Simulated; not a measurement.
## K₂Te: reading a single point

```
Te K
1.0
     0.00000    4.12158    4.12158
     4.12158    0.00000    4.12158
     4.12158    4.12158    0.00000
Te K
1 2
Cartesian
  0.0000 0.0000 0.0000
  2.0608 2.0608 2.0608
  6.1824 6.1824 6.1824
```

Method: r2SCAN, no spin polarisation; PAW, plane waves to 500 eV, 6×6×6 Γ-centred mesh, fermi-dirac occupations (width 0.1 eV), atoms fixed.

(1) Give the Bader charges.

(2) Is there a gap, and of what kind?

(3) Is it stable against the elements?

(4) Which orbitals make up the band edges?

Origin: a database entry at a rescaled volume. Caveats: no spin-orbit coupling, which can shift this gap by tenths of an eV.

## Answers

(1) Bader charges in e: K +0.78, Te -1.57. In the mean K gives up most and Te takes most.

(2) The gap is 2.54 eV, indirect (the least direct gap found is 2.58 eV). A semilocal functional usually gives too small a gap.

(3) -1.23 eV an atom against the elements' usual phases (free molecules for gases, crystals otherwise, with no correction for O₂ or N₂), so it is bound against them; other compounds may still compete. Relaxing would lower it.

(4) Within 0.7 eV of the edges, the states project mainly on Te p (89 %) below the gap and on K s (71 %) and Te s (17 %) above it.

Run time: the run behind this (3 atoms in its input) took 15 s of wall time on one thread (processor not recorded). The program was a development build.
